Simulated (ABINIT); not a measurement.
# MgSe in ABINIT: convergence with k mesh

MgSe:

```xyz
2
Lattice="0.0000 2.9689 2.9689 2.9689 0.0000 2.9689 2.9689 2.9689 0.0000" Properties=species:S:1:pos:R:3 pbc="T T T"
Se    4.4534    4.4534    4.4534
Mg    0.0000    0.0000    0.0000
```

The cell comes from a database or a generator and needn't be the stable form of this composition.

```yaml
Program: ABINIT 10.8.3 (patched build)
Task: single point
Functional: PBEsol
Potentials_or_basis: JTH PAW PBE v2.0
Cutoff: 517 eV
k_mesh: 2 × 2 × 2
Occupations: methfessel-paxton, width 0.1 eV
Spin: no spin polarisation
```

These are the settings of the first run; the series varies k mesh, with any setting tied to it.

Hardware: 1 thread of Arm Neoverse V2, with other jobs on the host.

Q: The values tried are 2 × 2 × 2, 4 × 4 × 4, 5 × 5 × 5, 6 × 6 × 6, 7 × 7 × 7, 8 × 8 × 8, 10 × 10 × 10, 12 × 12 × 12, loosest first. From which on does the gap on the mesh stay within 0.01 eV of the tightest run that finished?

A: From 4 × 4 × 4 on.

| k mesh | energy less the tightest run (meV/atom) | pressure (GPa) | gap on the mesh (eV) | SCF cycles | CPU time (s) | peak memory (GiB) |
| --- | --- | --- | --- | --- | --- | --- |
| 2 × 2 × 2 | 441.18 | 3.20 | 2.413 | 11 | 7.1 | 0.09 |
| 4 × 4 × 4 | 11.79 | -0.02 | 2.518 | 14 | 11 | 0.1 |
| 5 × 5 × 5 | 2.61 | -0.11 | 2.523 | 14 | 12 | 0.1 |
| 6 × 6 × 6 | 0.61 | -0.13 | 2.525 | 12 | 13 | 0.1 |
| 7 × 7 × 7 | 0.16 | -0.14 | 2.525 | 14 | 17 | 0.1 |
| 8 × 8 × 8 | 0.03 | -0.14 | 2.525 | 12 | 18 | 0.1 |
| 10 × 10 × 10 | 0.01 | -0.14 | 2.525 | 12 | 25 | 0.11 |
| 12 × 12 × 12 | 0.00 | -0.14 | 2.525 | 13 | 37 | 0.12 |

Against the tightest run, the energy stays within 1 meV/atom from 6 × 6 × 6 on; the pressure stays within 0.1 GPa from 5 × 5 × 5 on. Meshes of other sizes hit other points, so gaps and Fermi surfaces needn't settle smoothly. The tightest run that finished is the yardstick and may itself not be fully converged.

Caveat, for the tightest run too: the PAW data sets were made with another functional, which shifts forces and pressure a little.
